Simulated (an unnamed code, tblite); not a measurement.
# SrC2 with GFN1-xTB from a Python script

These are simulated results from tblite 0.8.0, not measurements. The cell began as a database structure and was relaxed with r2SCAN in plane waves (unnamed code). All runs are without spin polarisation.

Space group C2/c (No. 15), monoclinic; conventional cell a = 7.040 Å, b = 4.455 Å, c = 7.721 Å, β = 107.3°, 19.26 Å³ an atom. Sr is surrounded by 8 C at 2.76–2.99 Å; C is surrounded by 1 C at 1.25 Å and 4 Sr at 2.76–2.99 Å.

tblite solves periodic systems at the zone centre alone, so the script builds a cluster of 2×2×2 conventional cells (96 atoms), which folds in a coarse mesh of k points.

Input script:

```python
import json
from ase import Atoms
from ase.build import make_supercell
from ase.units import Bohr, GPa, Hartree
from tblite.interface import Calculator

atoms = Atoms(['Sr', 'Sr', 'C', 'C', 'C', 'C'],
              cell=[[3.52018622, -2.22730253, 0.01935974], [3.52018622, 2.22730253, 0.01935974], [-2.33868969, 0.0, 7.35798123]],
              scaled_positions=[[0.179521446, 0.820478554, 0.75], [0.820478554, 0.179521446, 0.25], [0.423841251, 0.132295435, 0.556154489], [0.867704565, 0.576158749, 0.943845511], [0.132295435, 0.423841251, 0.056154489], [0.576158749, 0.867704565, 0.443845511]],
              pbc=True)
cluster = make_supercell(atoms, [[2, 2, 0], [-2, 2, 0], [0, 0, 2]])
calc = Calculator('GFN1-xTB', cluster.numbers, cluster.positions / Bohr, lattice=cluster.cell[:] / Bohr, periodic=cluster.pbc)
calc.set('temperature', 0.02 / Hartree)
calc.set('max-iter', 150)
res = calc.singlepoint()
levels = res.get('orbital-energies') * Hartree
nv = round(res.get('orbital-occupations').sum() / 2)
cells = len(cluster) // len(atoms)
out = {'energy_per_cell': res.get('energy') * Hartree / cells, 'homo': levels[nv - 1], 'lumo': levels[nv],
       'stress': (-res.get('virial') * Hartree / cluster.get_volume() / GPa).tolist(), 'charges': res.get('charges')[:len(atoms)].tolist(), 'electrons': 2 * nv / cells}
json.dump(out, open('results.json', 'w'))
for key, value in out.items():
    print(key, value)
```

Command: `python run.py`.

What it printed:

```
------------------------------------------------------------
  cycle        total energy    energy error   density error
------------------------------------------------------------
      1     -149.8866289723  -1.5211833E+02   9.5394855E-01
      2      7954.682314512   8.1045689E+03   1.5816684E+00
      3      4206.134599337  -3.7485477E+03   1.2312458E+00
      4      4265.115649768   5.8981050E+01   1.1846535E+00
      5      3114.734010306  -1.1503816E+03   9.4192712E-01
      6      2506.512385943  -6.0822162E+02   8.2821711E-01
      7     -81.48261776680  -2.5879950E+03   3.4087049E-01
      8      1186.975976472   1.2684586E+03   5.6767849E-01
      9      163.0308110931  -1.0239452E+03   2.9740717E-01
     10     -153.8769333470  -3.1690774E+02   2.1355327E-01
     11      2111.355251515   2.2652322E+03   8.3695090E-01
     12      548.6475177759  -1.5627077E+03   4.2437689E-01
     13      1960.598694397   1.4119512E+03   8.4084344E-01
     14      3850.403813817   1.8898051E+03   9.7620854E-01
     15      29.68222632025  -3.8207216E+03   2.1723186E-01
     16      211.9910390552   1.8230881E+02   2.8889359E-01
     17      151.1917857846  -6.0799253E+01   2.6452025E-01
     18      172.5950673934   2.1403282E+01   2.7245657E-01
     19      30.49741031879  -1.4209766E+02   2.0619589E-01
     20     -82.31742531405  -1.1281484E+02   1.2961643E-01
     21     -142.1297392869  -5.9812314E+01   5.3221864E-02
     22     -134.3465196373   7.7832196E+00   6.7126511E-02
     23     -153.2201826165  -1.8873663E+01   1.8223515E-02
     24     -154.0553957250  -8.3521311E-01   1.4180050E-02
     25     -154.0338291272   2.1566598E-02   1.2409429E-02
     26     -152.6742410641   1.3595881E+00   1.9774250E-02
     27     -154.0396178354  -1.3653768E+00   5.8375010E-03
     28     -153.6730693035   3.6654853E-01   1.0221596E-02
     29     -154.0341405441  -3.6107124E-01   4.5602294E-03
     30     -154.1247998869  -9.0659343E-02   7.9642551E-04
     31     -154.1100827006   1.4717186E-02   1.9245325E-03
     32     -154.1212557201  -1.1173020E-02   1.0964821E-03
     33     -154.1250592382  -3.8035180E-03   4.5037280E-04
     34     -154.1256662101  -6.0697194E-04   1.5277715E-04
     35     -154.1254099943   2.5621579E-04   2.5536634E-04
     36     -154.1256745189  -2.6452457E-04   4.6586597E-05
     37     -154.1256833717  -8.8528135E-06   8.4449383E-06
     38     -154.1256835605  -1.8879726E-07   5.7115623E-06
------------------------------------------------------------

energy_per_cell -262.1233419771144
homo 76.58176924390047
lumo 79.53155064106377
stress [[-14.07715246003385, -0.0006017025788681555, -0.00031809925948240634], [-0.0006017025788681969, -13.954964689553126, 0.0001923093005031262], [-0.00031809925948294074, 0.00019230930050299485, -14.851785167417718]]
charges [1.1405066676206785, 1.1353720990778764, -0.5628843528474714, -0.5628503719536773, -0.5650204192581758, -0.5662283408234099]
electrons 20.0
```

The cycle table is in hartree for the whole cluster, and the lines after it are in eV (the energy for one cell). The printed stress is in GPa and positive in compression, and the pressure is its mean diagonal.

GFN1-xTB gives a gap of 2.95 eV. On the same cell, plane-wave PBE (unnamed code, 8×8×4 k points and the special points) gives a gap of 2.20 eV and r2SCAN a gap of 2.53 eV; on shared hosts these took about 12 and 30 core-seconds on the 6-atom cell. Semilocal gaps usually lie below measured ones. xTB was fitted to molecules, so gaps, charges and pressures of solids can be far off, and the gap also depends on the size of the cluster.

The same script was run on cells scaled at fixed shape and fractional coordinates:

```json
{"volume (Å³/atom)": "16.95", "energy (meV/atom)": "-177.1", "pressure (GPa, positive in compression)": "-9.78", "gap (eV)": "3.00"}
{"volume (Å³/atom)": "18.11", "energy (meV/atom)": "-96.6", "pressure (GPa, positive in compression)": "-12.39", "gap (eV)": "2.97"}
{"volume (Å³/atom)": "19.26", "energy (meV/atom)": "0.0", "pressure (GPa, positive in compression)": "-14.29", "gap (eV)": "2.95"}
{"volume (Å³/atom)": "20.42", "energy (meV/atom)": "108.4", "pressure (GPa, positive in compression)": "-15.68", "gap (eV)": "2.93"}
{"volume (Å³/atom)": "21.58", "energy (meV/atom)": "225.3", "pressure (GPa, positive in compression)": "-16.68", "gap (eV)": "2.90"}
```

The minimum lies beyond the smallest of these volumes.

xTB was fitted mostly to molecules, and a small cluster samples few k points, so gaps, pressures and kinks along a curve can be far from a solid's.

Spin-orbit coupling is left out.
